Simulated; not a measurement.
## Calculated ¹¹⁵In nuclear quadrupole resonance for ZnIn2S4

Cell: a computed structure from the Materials Project (it need not be an observed phase), atoms as given.

Space group P6_3mc (No. 186); a = 3.9248, c = 25.3096 Å, γ = 120.00°.

```
site  Wyckoff  site symmetry       x       y       z
  Zn       2a            3m.  0.0000  0.0000  0.4119
 In3       2b            3m.  0.3333  0.6667  0.0974
 In5       2b            3m.  0.6667  0.3333  0.2556
  S7       2b            3m.  0.6667  0.3333  0.4317
  S9       2b            3m.  0.3333  0.6667  0.1944
 S10       2a            3m.  0.0000  0.0000  0.3051
 S11       2a            3m.  0.0000  0.0000  0.5545
```

One atom of each set is listed.

All values are calculated (DFT, r2SCAN, plane waves and PAW (field gradients read without the response of the frozen cores, which leaves them typically 4 to 6 % off), scalar-relativistic, 500 eV cutoff, Γ-centred 8×8×2 k-points, Fermi–Dirac smearing 0.02 eV), not measured.

¹¹⁵In: I = 9/2, Q = 772.0 mb (year-2017 value). Static lattice, zero field.

(1) At which frequencies do the ¹¹⁵In NQR lines lie?

(2) And for ¹¹³In (I = 9/2, Q = 761.0 mb) on In5?

## Answers

(1) For I = 9/2 and η = 0 the lines are |C_Q|/24 times 1, 2, 3 and 4; η shifts the lowest up most.

```json
{"site": "In3", "atoms": "2", "V_zz (10²¹ V/m²)": "-3.94", "C_Q (MHz)": "-73.5", "η": "0.00", "line frequencies (MHz)": "3.06, 6.12, 9.18, 12.2"}
{"site": "In5", "atoms": "2", "V_zz (10²¹ V/m²)": "5.16", "C_Q (MHz)": "96.3", "η": "0.00", "line frequencies (MHz)": "4.01, 8.02, 12.0, 16.0"}
```

(2) C_Q scales with Q to 94.9 MHz, with lines at 3.95, 7.91, 11.9, 15.8 MHz.

An axis of threefold or higher order runs through In3 and In5, so V_zz lies along it and η is zero.

Without spin–orbit coupling (the program notes it for In) the gradients can shift by some per cent, and by up to a factor of two, as the program warns. With a gap of 0.4 eV on this mesh, the gradients can still move by some per cent as the k-mesh gets denser.

The run behind this (14 atoms in its input) took 64 s on one thread of Intel Xeon 6975P-C (Granite Rapids), with a peak memory of 1.3 GiB. Command: `dft run input.yaml --threads 1 --pin off --max-ram 3072MiB --backend cpu --events-out ev --progress --plain --runs-dir out`. The host was shared, so the time is rough. The program was a development build.
